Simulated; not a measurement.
The system is CaCl2.

```xyz
6
Lattice="6.4052 0.0000 0.0000 0.0000 6.4052 0.0000 0.0000 0.0000 4.1843" Properties=species:S:1:pos:R:3 pbc="T T T"
Ca    0.0000    0.0000    0.0000
Ca    3.2026    3.2026    2.0922
Cl    1.2605    5.1447    2.0922
Cl    1.9421    1.9421    0.0000
Cl    5.1447    1.2605    2.0922
Cl    4.4631    4.4631    0.0000
```

The cell comes from a database or a generator and needn't be the stable form of this composition.

```yaml
Program: an electronic-structure code
Task: relaxation of cell and atoms
Functional: revPBE
Potentials_or_basis: built-in PAW
Cutoff: "420 eV (not typed: the program's choice for these potentials)"
k_mesh: 3 × 3 × 5
Occupations: fermi-dirac, width 0.05 eV
Spin: no spin polarisation
```

At the start: volume 28.61 Å³/atom.

Task: Where does the relaxation end?

Result: It ends after 5 steps and the volume is 30.50 Å³/atom (+6.6 %); space group P4_2/mnm (No. 136, to 0.05 Å).

The path:
```
step  energy change (eV)  largest force (eV/Å)  volume (Å³)
   1              0.0000                0.0087       171.67
   2             -0.0672                0.0388       182.95
   3             -0.0679                0.0079       182.94
   4             -0.0681                0.0029       183.02
   5             -0.0685                0.0029       183.02
```

Final structure:
```yaml
crystal:
  lattice:
    - [6.55989, 0.00000, 0.00000]
    - [0.00000, 6.55989, 0.00000]
    - [0.00000, 0.00000, 4.25310]
  atoms:
    - { symbol: Ca, position: [0.00000, 0.00000, 0.00000] }
    - { symbol: Ca, position: [0.50000, 0.50000, 0.50000] }
    - { symbol: Cl, position: [0.19556, 0.80444, 0.50000] }
    - { symbol: Cl, position: [0.30444, 0.30444, 0.00000] }
    - { symbol: Cl, position: [0.80444, 0.19556, 0.50000] }
    - { symbol: Cl, position: [0.69556, 0.69556, 0.00000] }
```

Caveat: the plane-wave basis is chosen anew once the cell has moved, so the energies of steps on either side of that aren't comparable; the PAW data sets come from PBE, with cores solved anew for the run's functional, which leaves a small shift of forces and pressure.

The revPBE cell relaxation behind this (6 atoms in its input) took 8.8 s on 2 threads of Arm Neoverse V2, with a peak memory of 0.41 GiB. The command was `dft run input.yaml --threads 2 --pin off --max-ram 5632MiB --backend cpu --events-out ev --progress --plain --runs-dir out`. The host was shared, and the program was a development build.
